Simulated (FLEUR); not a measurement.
# TiSe2 (P-3m1) in FLEUR: notebook, part 2 of 2

FLEUR MaX-R8.1 (patched build s14). Earlier steps stand in the parts before.

### Step 3. Equation of state, LDA (Perdew-Zunger), 20.37 Å³/atom (volume scaled by 0.94)

The COD entry that gives the cell may itself be a prediction, so a difference from it is no test against experiment.

Changes to inp.xml since step 2:

```diff
@@ -6,3 +6,3 @@
    <calculationSetup>
-      <cutoffs Kmax="3.86" Gmax="12.0" GmaxXC="12.0" numbands="0"/>
+      <cutoffs Kmax="3.96" Gmax="12.3" GmaxXC="12.3" numbands="0"/>
       <scfLoop itmax="60" minDistance="0.00001" maxIterBroyd="15" imix="Anderson" alpha="0.05" precondParam="0.0" spinf="2.0"/>
@@ -24,3 +24,3 @@
       <xi:include xmlns:xi="http://www.w3.org/2001/XInclude" href="sym.xml"> </xi:include>
-      <bulkLattice scale="1.0">
+      <bulkLattice scale="0.9795861087">
          <bravaisMatrix>
@@ -34,3 +34,3 @@
       <species name="Selenium (Se)" element="Se" atomicNumber="34">
-         <mtSphere radius="2.23" gridPoints="737" logIncrement="0.017"/>
+         <mtSphere radius="2.17" gridPoints="737" logIncrement="0.017"/>
          <atomicCutoffs lmax="9" lnonsphr="7"/>
@@ -49,3 +49,3 @@
       <species name="Titanium (Ti)" element="Ti" atomicNumber="22">
-         <mtSphere radius="2.23" gridPoints="737" logIncrement="0.016"/>
+         <mtSphere radius="2.17" gridPoints="737" logIncrement="0.016"/>
          <atomicCutoffs lmax="9" lnonsphr="7"/>
```

Potentials or basis: all-electron, FLAPW.

Launch:

```
> inpgen -f crystal.txt -profile fastHighL
> # inp.xml edited to the form shown
> fleur
```

What it wrote:

```text
Welcome to FLEUR        (www.flapw.de)
      MaX-Release 8.1          (www.max-centre.eu)

 ========== k-point set info ==========
 Selected k-point list: default-1
 k-point list type: mesh
 9 x 9 x 5
 Number of k points: 50

 ------------Calculation Setup---------------------------
 Number of OMP-threads    :            1
 Number of basis functions:          546
 Approximate size of matrices (H+S) per k-point:         0.004 GB
 --------------------------------------------------------
 Iteration:     1   Distance:       7.57338746 me/bohr^3
 Iteration:     2   Distance:       7.01224889 me/bohr^3
 Iteration:     3   Distance:       3.35399915 me/bohr^3
 Iteration:     4   Distance:       2.70611165 me/bohr^3
 Iteration:     5   Distance:       2.12763538 me/bohr^3
 Iteration:     6   Distance:       0.48264413 me/bohr^3
 Iteration:     7   Distance:       0.54399406 me/bohr^3
 Iteration:     8   Distance:       0.08981699 me/bohr^3
 Iteration:     9   Distance:       0.07075241 me/bohr^3
 Iteration:    10   Distance:       0.02864787 me/bohr^3
 Iteration:    11   Distance:       0.00254943 me/bohr^3
 Iteration:    12   Distance:       0.00167157 me/bohr^3
 Iteration:    13   Distance:       0.00068335 me/bohr^3
 Iteration:    14   Distance:       0.00068863 me/bohr^3
 Iteration:    15   Distance:       0.00006961 me/bohr^3
 Iteration:    16   Distance:       0.00004741 me/bohr^3
 Iteration:    17   Distance:       0.00002607 me/bohr^3
 Iteration:    18   Distance:       0.00000560 me/bohr^3

 ********************************************************************
 Run finished successfully
 Stop message:
   all done
 ********************************************************************
```

out.xml (last iteration):

```text
<iteration numberForCurrentRun="   18" overallNumber="   18">
         <energyParameters units="Htr">
            <atomicEP atomType="1" spin="1" branch="4s" branchLowest="-7.33" branchHighest="0.53" value="-0.2472487781"/>
            <atomicEP atomType="1" spin="1" branch="4p" branchLowest="-5.13" branchHighest="1.26" value="0.0691597551"/>
            <atomicEP atomType="1" spin="1" branch="4d" branchLowest="-1.47" branchHighest="2.53" value="0.3140794564"/>
            <atomicEP atomType="1" spin="1" branch="4f" branchLowest="-9.99" branchHighest="3.46" value="0.4780604890"/>
            <loAtomicEP atomType="1" spin="1" branch="3d" branchLowest="-9.99" branchHighest="-1.47" value="-1.4825928848"/>
            <loAtomicEP atomType="1" spin="1" branch="4s" branchLowest="-7.33" branchHighest="0.53" value="-0.2472487781"/>
            <loAtomicEP atomType="1" spin="1" branch="4p" branchLowest="-5.13" branchHighest="1.26" value="0.0666077926"/>
            <loAtomicEP atomType="1" spin="1" branch="4f" branchLowest="-9.99" branchHighest="3.46" value="0.4780592118"/>
            <atomicEP atomType="2" spin="1" branch="4s" branchLowest="-1.76" branchHighest="2.91" value="0.0583653244"/>
            <atomicEP atomType="2" spin="1" branch="4p" branchLowest="-0.85" branchHighest="3.43" value="0.1662263842"/>
            <atomicEP atomType="2" spin="1" branch="3d" branchLowest="-9.99" branchHighest="0.59" value="0.2077772086"/>
            <atomicEP atomType="2" spin="1" branch="4f" branchLowest="-9.99" branchHighest="3.53" value="0.4468578908"/>
            <loAtomicEP atomType="2" spin="1" branch="3s" branchLowest="-19.22" branchHighest="-1.76" value="-1.8280577194"/>
            <loAtomicEP atomType="2" spin="1" branch="3p" branchLowest="-15.86" branchHighest="-0.85" value="-0.9685967147"/>
            <loAtomicEP atomType="2" spin="1" branch="3p" branchLowest="-15.86" branchHighest="-0.85" value="-0.9685967147"/>
            <loAtomicEP atomType="2" spin="1" branch="3d" branchLowest="-9.99" branchHighest="0.59" value="0.2074521231"/>
            <loAtomicEP atomType="2" spin="1" branch="4f" branchLowest="-9.99" branchHighest="3.53" value="0.4468566112"/>
         </energyParameters>
         <eigenvalues>
[... 57 lines left out ...]
         <coreStates atomType="     2" atomicNumber=" 22" spin="1" kinEnergy="    790.3587661724" eigValSum="   -489.5309835024" lostElectrons=" 0.000000">
            <state n="1" l="0" j="0.5" energy="-177.9675269353" weight="1.0000000000"/>
            <state n="2" l="0" j="0.5" energy="-19.2217285158" weight="1.0000000000"/>
            <state n="2" l="1" j="0.5" energy="-15.9997553590" weight="1.0000000000"/>
            <state n="2" l="1" j="1.5" energy="-15.7882404705" weight="2.0000000000"/>
         </coreStates>
         <allElectronCharges>
            <spinDependentCharge spin="1" total="90.0000000" interstitial="6.3748638" mtSpheres="83.6251362"/>
            <totalCharge value="89.9999999941"/>
         </allElectronCharges>
         <totalEnergy                                    value="    -5706.3009204679" units="Htr">
            <sumOfEigenvalues                            value="    -3302.0986508244">
               <coreElectrons value="-3263.9974563980"/>
               <valenceElectrons value="-38.1011944264"/>
            </sumOfEigenvalues>
            <densityCoulombPotentialIntegral value="-8852.3474211201"/>
            <densityEffectivePotentialIntegral value="-9130.6138167489"/>
            <chargeDenXCDenIntegral value="-210.0971842879"/>
            <FockExchangeEnergyValence value="0.0000000000"/>
            <FockExchangeEnergyCore value="0.0000000000"/>
            <atomTypeDependentContributions atomType="1">
               <electronNucleiInteractionDifferentMTs value="5839.9000151003"/>
               <MadelungTerm value="-39.6127484309"/>
            </atomTypeDependentContributions>
            <atomTypeDependentContributions atomType="2">
               <electronNucleiInteractionDifferentMTs value="1007.2922973458"/>
               <MadelungTerm value="-11.7401306674"/>
            </atomTypeDependentContributions>
            <tkbTimesEntropy value="0.0002296082"/>
            <freeEnergy value="-5706.3011500761"/>
            <extrapolationTo0K value="-5706.3010352720"/>
         </totalEnergy>
         <densityConvergence units="me/bohr^3">
            <chargeDensity spin="1" distance="0.0000056030"/>
         </densityConvergence>
      </iteration>
```

Wall time 41 s (1 thread of Intel Xeon 6975P-C (Granite Rapids), shared host); peak memory 0.09 GiB.

Results:

```
Free energy                                           : -155276.3646 eV
Band gap on the k mesh                                : none (metal or under the smearing width)
Valence electrons inside the program's atomic spheres : Se 13.86; Ti 9.91 (radii Se 2.17, Ti 2.17 bohr)
```

Caveat: the plane-wave cutoff is short for the semicore states, which can make moduli rough.

### Step 4. Equation of state, LDA (Perdew-Zunger), 20.80 Å³/atom (volume scaled by 0.96)

Changes to inp.xml since step 3:

```diff
@@ -24,3 +24,3 @@
       <xi:include xmlns:xi="http://www.w3.org/2001/XInclude" href="sym.xml"> </xi:include>
-      <bulkLattice scale="0.9795861087">
+      <bulkLattice scale="0.9864848297">
          <bravaisMatrix>
```

Launch:

```
> inpgen -f crystal.txt -profile fastHighL
> # inp.xml edited to the form shown
> fleur
```

Run time: 43 s. Hardware: 1 thread of Intel Xeon 6975P-C (Granite Rapids), shared host; peak memory 0.09 GiB.

The run converged. Its results:

| Property | Result |
| --- | --- |
| Free energy | -155276.3614 eV |
| Band gap on the k mesh | none (metal or under the smearing width) |
| Valence electrons inside the program's atomic spheres | Se 13.85; Ti 9.88 (radii Se 2.17, Ti 2.17 bohr) |

Caveat: the plane-wave cutoff is short for the semicore states, which can make moduli rough.

### Step 5. Equation of state, LDA (Perdew-Zunger), 21.67 Å³/atom

Changes to inp.xml since step 4:

```diff
@@ -24,3 +24,3 @@
       <xi:include xmlns:xi="http://www.w3.org/2001/XInclude" href="sym.xml"> </xi:include>
-      <bulkLattice scale="0.9864848297">
+      <bulkLattice scale="1.0000000000">
          <bravaisMatrix>
```

Launch:

```
> inpgen -f crystal.txt -profile fastHighL
> # inp.xml edited to the form shown
> fleur
```

Run time: 46 s. Hardware: 1 thread of Intel Xeon 6975P-C (Granite Rapids), shared host; peak memory 0.09 GiB.

It converged, with:

| Quantity | Value |
| --- | --- |
| Free energy | -155276.3103 eV |
| Band gap on the k mesh | none (metal or under the smearing width) |
| Valence electrons inside the program's atomic spheres | Se 13.82; Ti 9.83 (radii Se 2.17, Ti 2.17 bohr) |

Caveat: the plane-wave cutoff is short for the semicore states, which can make moduli rough.

### Step 6. Equation of state, LDA (Perdew-Zunger), 22.54 Å³/atom (volume scaled by 1.04)

Changes to inp.xml since step 5:

```diff
@@ -24,3 +24,3 @@
       <xi:include xmlns:xi="http://www.w3.org/2001/XInclude" href="sym.xml"> </xi:include>
-      <bulkLattice scale="1.0000000000">
+      <bulkLattice scale="1.0131594038">
          <bravaisMatrix>
```

Potentials or basis: all-electron, FLAPW.

Launch:

```
> inpgen -f crystal.txt -profile fastHighL
> # inp.xml edited to the form shown
> fleur
```

Run time: 52 s. Hardware: 1 thread of Intel Xeon 6975P-C (Granite Rapids), shared host; peak memory 0.09 GiB.

It converged, with:

```yaml
Free_energy: -155276.2109 eV
Band_gap_on_the_k_mesh: none (metal or under the smearing width)
Valence_electrons_inside_the_program's_atomic_spheres: Se 13.80; Ti 9.79 (radii Se 2.17, Ti 2.17 bohr)
```

Caveat: the plane-wave cutoff is short for the semicore states, which can make moduli rough.

### Step 7. Equation of state, LDA (Perdew-Zunger), 22.97 Å³/atom (volume scaled by 1.06)

Changes to inp.xml since step 6:

```diff
@@ -24,3 +24,3 @@
       <xi:include xmlns:xi="http://www.w3.org/2001/XInclude" href="sym.xml"> </xi:include>
-      <bulkLattice scale="1.0131594038">
+      <bulkLattice scale="1.0196128224">
          <bravaisMatrix>
```

Launch:

```
> inpgen -f crystal.txt -profile fastHighL
> # inp.xml edited to the form shown
> fleur
```

Run time: 51 s. Hardware: 1 thread of Intel Xeon 6975P-C (Granite Rapids), shared host; peak memory 0.09 GiB.

The run converged. Its results:

```yaml
Free_energy: -155276.1457 eV
Band_gap_on_the_k_mesh: none (metal or under the smearing width)
Valence_electrons_inside_the_program's_atomic_spheres: Se 13.79; Ti 9.77 (radii Se 2.17, Ti 2.17 bohr)
```

Caveat: the plane-wave cutoff is short for the semicore states, which can make moduli rough.

### Step 8. Equation of state, LDA (Perdew-Zunger)

Potentials or basis: all-electron, FLAPW.

This step only gathers the single runs of the series.

What came out:

```
Equilibrium volume                        : 20.50 Å³/atom
Bulk modulus at fixed shape and positions : 96 GPa
```

Energy against volume, from the lowest point:
| volume (Å³/atom) | energy (meV/atom) |
| --- | --- |
| 20.371 | 0.00 |
| 20.804 | 1.07 |
| 21.671 | 18.12 |
| 22.538 | 51.25 |
| 22.971 | 72.99 |

Caveat: the plane-wave cutoff is short for the semicore states, which can make moduli rough; the cell was scaled at fixed shape and fractional positions, which overstates the stiffness of a crystal with free parameters, most of all of layers and chains.
